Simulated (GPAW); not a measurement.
# TiRh3 (Pm-3m) in GPAW: convergence with smearing width (eV)

Aim: find how far smearing width (eV) must go before the results for TiRh3 settle, at PBE. This setting moves, with any that are tied to it; all else stays.

Program: GPAW 26.7.0. These are calculated values, not measurements. Logs are shortened: lines on timing, memory, paths and dates and some standing lists are left out, and cuts for length are marked. The log counts tension as positive stress, the text compression.

**1. The structure**

The structure is cubic, space group Pm-3m (No. 221). The conventional cell has a = 3.822 Å, b = 3.822 Å, c = 3.822 Å, α = 90.00°, β = 90.00°, γ = 90.00°. Rh (site symmetry 4/mmm) is surrounded by 8 Rh at 2.70 Å and 4 Ti at 2.70 Å. Ti (site symmetry m-3m) is surrounded by 12 Rh at 2.70 Å.

**2. With smearing width (eV) 0.5**

run.py

```python
from ase.dft.bandgap import bandgap
from ase.io import read, write
from ase.units import GPa
from gpaw import GPAW, PW

atoms = read('TiRh3.xyz')

calc = GPAW(mode=PW(600),
            xc='PBE',
            kpts={'size': (5, 5, 5), 'gamma': True},
            occupations={'name': 'methfessel-paxton', 'order': 0, 'width': 0.5},
            nbands=50,
            convergence={'density': 1e-05, 'energy': 1e-05},
            maxiter=100,
            txt='gpaw.txt')
atoms.calc = calc
energy = atoms.get_potential_energy()
forces = atoms.get_forces()
stress = atoms.get_stress()
calc.write('gs.gpw')
write('result.traj', atoms)
print(f'Energy: {energy:.6f} eV')
print('Forces (eV/A):')
print(forces.round(4))
print('Stress (GPa):', (stress / GPa).round(3))
print('Fermi level:', round(calc.get_fermi_level(), 4), 'eV')
print(f'Gap: {bandgap(calc)[0]:.4f} eV, direct: {bandgap(calc, direct=True)[0]:.4f} eV')
```

TiRh3.xyz

```xyz
4
Lattice="3.8220000000 0.0000000000 0.0000000000 0.0000000000 3.8220000000 0.0000000000 0.0000000000 0.0000000000 3.8220000000" Properties=species:S:1:pos:R:3 pbc="T T T"
Rh     1.9110000000      1.9110000000      0.0000000000
Rh     1.9110000000      0.0000000000      1.9110000000
Rh     0.0000000000      1.9110000000      1.9110000000
Ti     0.0000000000      0.0000000000      0.0000000000
```

Potentials or basis: GPAW PAW data sets (gpaw-data 1.2.1), pw.

Command:

```bash
$ OMP_NUM_THREADS=1 python run.py
```

Wall time 20 s (1 thread of Intel Xeon 6975P-C (Granite Rapids), shared host); peak memory 0.19 GiB.

What came out:

```
Free energy            : -31.3041 eV
Pressure               : 7.1 GPa
Band gap on the k mesh : none (metal or under the smearing width)
```

**3. With smearing width (eV) 0.3**

Edit run.py of step 2 so:

```diff
@@ -10,3 +10,3 @@
             kpts={'size': (5, 5, 5), 'gamma': True},
-            occupations={'name': 'methfessel-paxton', 'order': 0, 'width': 0.5},
+            occupations={'name': 'methfessel-paxton', 'order': 0, 'width': 0.3},
             nbands=50,
```

TiRh3.xyz is that of step 2.

Potentials or basis: GPAW PAW data sets (gpaw-data 1.2.1), pw.

Command:

```bash
$ OMP_NUM_THREADS=1 python run.py
```

It took 18 s on 1 thread of Intel Xeon 6975P-C (Granite Rapids), shared host; peak memory 0.19 GiB.

Results:

```yaml
Free_energy: -31.1721 eV
Pressure: 6.5 GPa
Band_gap_on_the_k_mesh: none (metal or under the smearing width)
```

**4. With smearing width (eV) 0.2**

Edit run.py of step 3 so:

```diff
@@ -10,3 +10,3 @@
             kpts={'size': (5, 5, 5), 'gamma': True},
-            occupations={'name': 'methfessel-paxton', 'order': 0, 'width': 0.3},
+            occupations={'name': 'methfessel-paxton', 'order': 0, 'width': 0.2},
             nbands=50,
```

TiRh3.xyz is that of step 3.

Command:

```bash
$ OMP_NUM_THREADS=1 python run.py
```

Run time: 17 s. Hardware: 1 thread of Intel Xeon 6975P-C (Granite Rapids), shared host; peak memory 0.19 GiB.

The run converged. Its results:

| Property | Result |
| --- | --- |
| Free energy | -31.1316 eV |
| Pressure | 6.3 GPa |
| Band gap on the k mesh | none (metal or under the smearing width) |

**5. With smearing width (eV) 0.15**

Edit run.py of step 4 so:

```diff
@@ -10,3 +10,3 @@
             kpts={'size': (5, 5, 5), 'gamma': True},
-            occupations={'name': 'methfessel-paxton', 'order': 0, 'width': 0.2},
+            occupations={'name': 'methfessel-paxton', 'order': 0, 'width': 0.15},
             nbands=50,
```

TiRh3.xyz is that of step 4.

Command:

```bash
$ OMP_NUM_THREADS=1 python run.py
```

Wall time 16 s (1 thread of Intel Xeon 6975P-C (Granite Rapids), shared host); peak memory 0.19 GiB.

Results (log left out):

| Quantity | Value |
| --- | --- |
| Free energy | -31.1161 eV |
| Pressure | 6.2 GPa |
| Band gap on the k mesh | none (metal or under the smearing width) |

**6. With smearing width (eV) 0.1**

Edit run.py of step 5 so:

```diff
@@ -10,3 +10,3 @@
             kpts={'size': (5, 5, 5), 'gamma': True},
-            occupations={'name': 'methfessel-paxton', 'order': 0, 'width': 0.15},
+            occupations={'name': 'methfessel-paxton', 'order': 0, 'width': 0.1},
             nbands=50,
```

TiRh3.xyz is that of step 5.

Potentials or basis: GPAW PAW data sets (gpaw-data 1.2.1), pw.

Command:

```bash
$ OMP_NUM_THREADS=1 python run.py
```

It took 14 s on 1 thread of Intel Xeon 6975P-C (Granite Rapids), shared host; peak memory 0.19 GiB.

It converged, with:

- Free energy: -31.1029 eV
- Pressure: 6.2 GPa
- Band gap on the k mesh: none (metal or under the smearing width)

**7. With smearing width (eV) 0.05**

Edit run.py of step 6 so:

```diff
@@ -10,3 +10,3 @@
             kpts={'size': (5, 5, 5), 'gamma': True},
-            occupations={'name': 'methfessel-paxton', 'order': 0, 'width': 0.1},
+            occupations={'name': 'methfessel-paxton', 'order': 0, 'width': 0.05},
             nbands=50,
```

TiRh3.xyz is that of step 6.

Command:

```bash
$ OMP_NUM_THREADS=1 python run.py
```

Wall time 17 s (1 thread of Intel Xeon 6975P-C (Granite Rapids), shared host); peak memory 0.19 GiB.

Results (log left out):

```
Free energy            : -31.0927 eV
Pressure               : 6.2 GPa
Band gap on the k mesh : none (metal or under the smearing width)
```

**8. With smearing width (eV) 0.025**

Edit run.py of step 7 so:

```diff
@@ -10,3 +10,3 @@
             kpts={'size': (5, 5, 5), 'gamma': True},
-            occupations={'name': 'methfessel-paxton', 'order': 0, 'width': 0.05},
+            occupations={'name': 'methfessel-paxton', 'order': 0, 'width': 0.025},
             nbands=50,
```

TiRh3.xyz is that of step 7.

Command:

```bash
$ OMP_NUM_THREADS=1 python run.py
```

It took 19 s on 1 thread of Intel Xeon 6975P-C (Granite Rapids), shared host; peak memory 0.19 GiB.

It converged, with:

```
Free energy            : -31.0887 eV
Pressure               : 6.1 GPa
Band gap on the k mesh : none (metal or under the smearing width)
```

**9. With smearing width (eV) 0.01**

Edit run.py of step 8 so:

```diff
@@ -10,3 +10,3 @@
             kpts={'size': (5, 5, 5), 'gamma': True},
-            occupations={'name': 'methfessel-paxton', 'order': 0, 'width': 0.025},
+            occupations={'name': 'methfessel-paxton', 'order': 0, 'width': 0.01},
             nbands=50,
```

TiRh3.xyz is that of step 8.

Potentials or basis: GPAW PAW data sets (gpaw-data 1.2.1), pw.

Command:

```bash
$ OMP_NUM_THREADS=1 python run.py
```

gpaw.txt:

```text
__  _  _
 | _ |_)|_||  |
 |__||  | ||/\| - 26.7.0

Input parameters:
  mode=PW(ecut=600.0),
  convergence={'density': 1e-05, 'energy': 1e-05},
  kpts=MonkhorstPack(size=(5, 5, 5), gamma=True),
  maxiter=100,
  nbands=50,
  occupations=Occupations(name='methfessel-paxton', order=0, width=0.01),
  xc=XC(name='PBE')

Diagonalizing LCAO Hamiltonian
Converting LCAO to pw mode
   .--------.
  /|        |
 * |        |
 |Rh        |
 | |  Rh    |
 | .--------.
 |/    Rh  /
 Ti-------*

Atoms  # Å, Bohr magnetons
|   | symbol |        x |        y |        z |    initial magnetic moments |
|---|--------|----------|----------|----------|-----------------------------|
| 0 |     Rh | 1.911000 | 1.911000 | 0.000000 | ( 0.0000,  0.0000,  0.0000) |
| 1 |     Rh | 1.911000 | 0.000000 | 1.911000 | ( 0.0000,  0.0000,  0.0000) |
| 2 |     Rh | 0.000000 | 1.911000 | 1.911000 | ( 0.0000,  0.0000,  0.0000) |
| 3 |     Ti | 0.000000 | 0.000000 | 0.000000 | ( 0.0000,  0.0000,  0.0000) |

Unit cell  # Å
| periodic |        x |        y |        z |  lengths |    angles |
|----------|----------|----------|----------|----------|-----------|
|      yes | 3.822000 | 0.000000 | 0.000000 | 3.822000 | 90.000000 |
|      yes | 0.000000 | 3.822000 | 0.000000 | 3.822000 | 90.000000 |
|      yes | 0.000000 | 0.000000 | 3.822000 | 3.822000 | 90.000000 |

Number of symmetries: 48
Symmetry operations  # r_c * U_cc + t_c -> r_c
|    | kind |            matrix            |
|----|------|------------------------------|
|  0 |  E   |  1, 0, 0,  0, 1, 0,  0, 0, 1 |
|  1 |  σ   |  1, 0, 0,  0, 1, 0,  0, 0,-1 |
|  2 |  σ   |  1, 0, 0,  0, 0, 1,  0, 1, 0 |
|  3 |  C4  |  1, 0, 0,  0, 0, 1,  0,-1, 0 |
|  4 |  C4  |  1, 0, 0,  0, 0,-1,  0, 1, 0 |
|  5 |  σ   |  1, 0, 0,  0, 0,-1,  0,-1, 0 |
|  6 |  σ   |  1, 0, 0,  0,-1, 0,  0, 0, 1 |
|  7 |  C2  |  1, 0, 0,  0,-1, 0,  0, 0,-1 |
|  8 |  σ   |  0, 1, 0,  1, 0, 0,  0, 0, 1 |
|  9 |  C2  |  0, 1, 0,  1, 0, 0,  0, 0,-1 |
| 10 |  C3  |  0, 1, 0,  0, 0, 1,  1, 0, 0 |
| 11 |  S6  |  0, 1, 0,  0, 0, 1, -1, 0, 0 |
| 12 |  S6  |  0, 1, 0,  0, 0,-1,  1, 0, 0 |
| 13 |  C3  |  0, 1, 0,  0, 0,-1, -1, 0, 0 |
| 14 |  C4  |  0, 1, 0, -1, 0, 0,  0, 0, 1 |
| 15 |  S4  |  0, 1, 0, -1, 0, 0,  0, 0,-1 |
| 16 |  C3  |  0, 0, 1,  1, 0, 0,  0, 1, 0 |
| 17 |  S6  |  0, 0, 1,  1, 0, 0,  0,-1, 0 |
| 18 |  σ   |  0, 0, 1,  0, 1, 0,  1, 0, 0 |
| 19 |  C4  |  0, 0, 1,  0, 1, 0, -1, 0, 0 |
| 20 |  C2  |  0, 0, 1,  0,-1, 0,  1, 0, 0 |
| 21 |  S4  |  0, 0, 1,  0,-1, 0, -1, 0, 0 |
| 22 |  S6  |  0, 0, 1, -1, 0, 0,  0, 1, 0 |
| 23 |  C3  |  0, 0, 1, -1, 0, 0,  0,-1, 0 |
| 24 |  S6  |  0, 0,-1,  1, 0, 0,  0, 1, 0 |
| 25 |  C3  |  0, 0,-1,  1, 0, 0,  0,-1, 0 |
| 26 |  C4  |  0, 0,-1,  0, 1, 0,  1, 0, 0 |
| 27 |  σ   |  0, 0,-1,  0, 1, 0, -1, 0, 0 |
| 28 |  S4  |  0, 0,-1,  0,-1, 0,  1, 0, 0 |
| 29 |  C2  |  0, 0,-1,  0,-1, 0, -1, 0, 0 |
| 30 |  C3  |  0, 0,-1, -1, 0, 0,  0, 1, 0 |
| 31 |  S6  |  0, 0,-1, -1, 0, 0,  0,-1, 0 |
| 32 |  C4  |  0,-1, 0,  1, 0, 0,  0, 0, 1 |
| 33 |  S4  |  0,-1, 0,  1, 0, 0,  0, 0,-1 |
| 34 |  S6  |  0,-1, 0,  0, 0, 1,  1, 0, 0 |
| 35 |  C3  |  0,-1, 0,  0, 0, 1, -1, 0, 0 |
| 36 |  C3  |  0,-1, 0,  0, 0,-1,  1, 0, 0 |
| 37 |  S6  |  0,-1, 0,  0, 0,-1, -1, 0, 0 |
| 38 |  σ   |  0,-1, 0, -1, 0, 0,  0, 0, 1 |
| 39 |  C2  |  0,-1, 0, -1, 0, 0,  0, 0,-1 |
| 40 |  σ   | -1, 0, 0,  0, 1, 0,  0, 0, 1 |
| 41 |  C2  | -1, 0, 0,  0, 1, 0,  0, 0,-1 |
| 42 |  C2  | -1, 0, 0,  0, 0, 1,  0, 1, 0 |
| 43 |  S4  | -1, 0, 0,  0, 0, 1,  0,-1, 0 |
| 44 |  S4  | -1, 0, 0,  0, 0,-1,  0, 1, 0 |
| 45 |  C2  | -1, 0, 0,  0, 0,-1,  0,-1, 0 |
| 46 |  C2  | -1, 0, 0,  0,-1, 0,  0, 0, 1 |
| 47 |  i   | -1, 0, 0,  0,-1, 0,  0, 0,-1 |

BZ-sampling:
  Number of BZ points: 125
  Number of IBZ points: 10

  Monkhorst-Pack size: [5, 5, 5]
  Monkhorst-Pack shift: [0, 0, 0]

K-points  # in reciprocal-cell coordinates
|   |                                coordinates |     weight |
|---|--------------------------------------------|------------|
| 0 | (  0.00000000,   0.00000000,   0.00000000) | 0.00800000 |
| 1 | (  0.20000000,   0.00000000,   0.00000000) | 0.04800000 |
| 2 | (  0.20000000,   0.20000000,   0.00000000) | 0.09600000 |
| 3 | (  0.20000000,   0.20000000,   0.20000000) | 0.06400000 |
| 4 | (  0.40000000,   0.00000000,   0.00000000) | 0.04800000 |
| 5 | (  0.40000000,   0.20000000,   0.00000000) | 0.19200000 |
| 6 | (  0.40000000,   0.20000000,   0.20000000) | 0.19200000 |
| 7 | (  0.40000000,   0.40000000,   0.00000000) | 0.09600000 |
| 8 | (  0.40000000,   0.40000000,   0.20000000) | 0.19200000 |
| 9 | (  0.40000000,   0.40000000,   0.40000000) | 0.06400000 |

Plane wave coefficients: 1876
Cutoff: 600.0 eV

Spin-components: 1 (collinear spins)
Bands:           50
Projectors:      24
Spin-degeneracy: 2
Datatype:        complex128

Parallelization:
  kpt:    1
  domain: 1
  band:   1

Density:
  Valence electrons: 57.0
  Components: 1
  Grid points: [24 24 24]
  Charge: 0.0  # |e|

Potential:
  Grid points: [24 24 24]

species:
  Rh:
    name:    Rhodium
    Z:       45.0
    valence: 15
    core:    30
    charge:  0.0  # [|e|]
    compensation charges:
      type: gauss
      rc: 0.38  # [Å]
      lmax: 2
    cutoffs:
      filter: 2.48  # [Å]
      core: 2.35  # [Å]
    projectors
    | kind |    occ | energy [eV] | rcut [Å] |
    |------|--------|-------------|----------|
    |   5s |  1.000 |      -4.297 |    1.270 |
    |   4p |  6.000 |     -50.429 |    1.381 |
    |   5p |  0.000 |      -0.852 |    1.381 |
    |   4d |  8.000 |      -5.942 |    1.244 |
    |    s |        |      22.915 |    1.270 |
    |    d |        |      21.270 |    1.244 |

    Using partial waves for Rh as LCAO basis

  Ti:
    name:    Titanium
    Z:       22.0
    valence: 12
    core:    10
    charge:  0.0  # [|e|]
    compensation charges:
      type: gauss
      rc: 0.38  # [Å]
      lmax: 2
    cutoffs:
      filter: 2.23  # [Å]
      core: 1.02  # [Å]
    projectors
    | kind |    occ | energy [eV] | rcut [Å] |
    |------|--------|-------------|----------|
    |   3s |  2.000 |     -62.623 |    1.270 |
    |   4s |  2.000 |      -4.466 |    1.270 |
    |   3p |  6.000 |     -38.862 |    1.058 |
    |   4p |  0.000 |      -1.466 |    1.058 |
    |   3d |  2.000 |      -4.258 |    1.058 |
    |    d |        |      22.953 |    1.058 |

    Using partial waves for Ti as LCAO basis

Reference energy: -413627.955282  # eV

eigensolver:
  PPCG
  Converge bands: occupied
  niter=2

density mixing:
  MSR1-Mixer
  Pratt-step length: 0.05
  Maximum mixing coefficient: 0.75
  Old densities: 10
  SVD Regularization: 0.005
  Good broyden scale: 1.0
  Trust region scale: 1.0
  Backstep threshold: 4.0
  History deletion threshold: 6.0
  Fourier metric: weight=20.0, sigma=0.015

occupation numbers:
  Methfessel-Paxton:
    width: 0.0100  # eV
    order: 0

poisson solver:
  ecut: 4800.0  # eV

xc functional:
  name: PBE with 2 nearest neighbor stencil

convergence criteria:
- Maximum integral of absolute [dens]ity change: 1e-05 electrons / valence electron
- Maximum [total energy] change in last 3 cyles: 1e-05 eV / valence electron
- Maximum integral of absolute [eigenst]ate change: 4e-08 eV^2 / valence electron
maximum number of iterations: 100

SCF iterations
|iter     | |      energy | eigst |  dens |
|---------|-|-------------|-------|-------|
|iter:   1| |  -33.873823 | +0.33 |       |
|iter:   2| |  -33.010596 | -1.70 | -1.04 |
|iter:   3| |  -31.385379 | -1.53 | -1.12 |
|iter:   4| |  -31.118940 | -2.12 | -1.45 |
|iter:   5| |  -31.087669 | -2.88 | -2.05 |
|iter:   6| |  -31.085980 | -2.68 | -2.32 |
|iter:   7| |  -31.085821 | -4.18 | -3.04 |
|iter:   8| |  -31.085923c| -4.69 | -3.43 |
|iter:   9| |  -31.085929c| -5.72 | -3.83 |
|iter:  10| |  -31.085927c| -6.43 | -4.20 |
|iter:  11| |  -31.085928c| -7.19 | -4.91 |
|iter:  12| |  -31.085928c| -7.56c| -5.45c|

Converged in 12 steps
Energy contributions relative to reference atoms: (reference = -413627.955282)

Energy contributions:
  Kinetic:          -2.221737
  Coulomb:          -6.008968
  Zero:             -0.025716
  External:          0.000000
  Xc:              -22.828834
  Entropy:          -0.001346
  Spinorbit:         0.000000
  ----------------------------
  Free energy:     -31.086601
  Extrapolated:    -31.085928

dipole moment: (-23.768290, -23.768290, -23.768290)  # |e|*Ang

Fermi level: 11.210
Eigenvalues  # (at kpt = [0.000, 0.000, 0.000])
| band index |      eig [eV] | occ [0-2] |
|------------|---------------|-----------|
|          0 |       -45.695 |     2.000 |
|        ... |               |           |
|         17 |         6.169 |     2.000 |
|         18 |         6.169 |     2.000 |
|         19 |         6.169 |     2.000 |
|         20 |         9.149 |     2.000 |
|         21 |         9.149 |     2.000 |
|         22 |         9.149 |     2.000 |
[... 8 lines left out ...]
|         31 |        14.534 |     0.000 |
|         32 |        14.534 |     0.000 |
|        ... |               |           |
|         49 |        33.434 |     0.000 |

No gap
No difference between direct/indirect transitions

Forces  # eV/Ang
|        x |        y |        z |
|----------|----------|----------|
| -0.00000 | -0.00000 |  0.00000 |  # Rh   0
| -0.00000 |  0.00000 | -0.00000 |  # Rh   1
|  0.00000 | -0.00000 | -0.00000 |  # Rh   2
|  0.00000 |  0.00000 |  0.00000 |  # Ti   3

Stress tensor  # eV/Ang^3
|         x |         y |         z |
|-----------|-----------|-----------|
| -0.038378 | -0.000000 |  0.000000 |
| -0.000000 | -0.038378 |  0.000000 |
|  0.000000 |  0.000000 | -0.038378 |

# Writing to gs.gpw (mode='')
```

stdout:

```text
Energy: -31.085928 eV
Forces (eV/A):
[[-0. -0.  0.]
 [-0.  0. -0.]
 [ 0. -0. -0.]
 [ 0.  0.  0.]]
Stress (GPa): [-6.149 -6.149 -6.149  0.     0.    -0.   ]
Fermi level: 11.2104 eV
Gap: 0.0000 eV, direct: 0.0000 eV
```

It took 19 s on 1 thread of Intel Xeon 6975P-C (Granite Rapids), shared host; peak memory 0.19 GiB.

Results:

- Free energy: -31.0866 eV
- Pressure: 6.1 GPa
- Band gap on the k mesh: none (metal or under the smearing width)

**10. The series at a glance**

```csv
smearing width (eV),"energy less the tightest run, at zero smearing (meV/atom)",pressure (GPa),SCF cycles,CPU time (s),peak memory (GiB)
0.5,-1.99,7.14,11,20,0.19
0.3,-3.43,6.48,12,18,0.19
0.2,-3.01,6.30,12,17,0.19
0.15,-2.17,6.25,12,16,0.19
0.1,-1.28,6.20,11,14,0.19
0.05,-0.61,6.15,11,17,0.19
0.025,-0.24,6.14,11,19,0.19
0.01,0.00,6.15,12,19,0.19
```

Against the tightest run, the energy stays within 1 meV/atom from 0.05 on; the pressure stays within 0.1 GPa from 0.15 on. Narrower smearing needs a denser k mesh, so at a fixed mesh the narrowest width isn't the most accurate. The tightest run that finished is the yardstick and may itself not be fully converged.
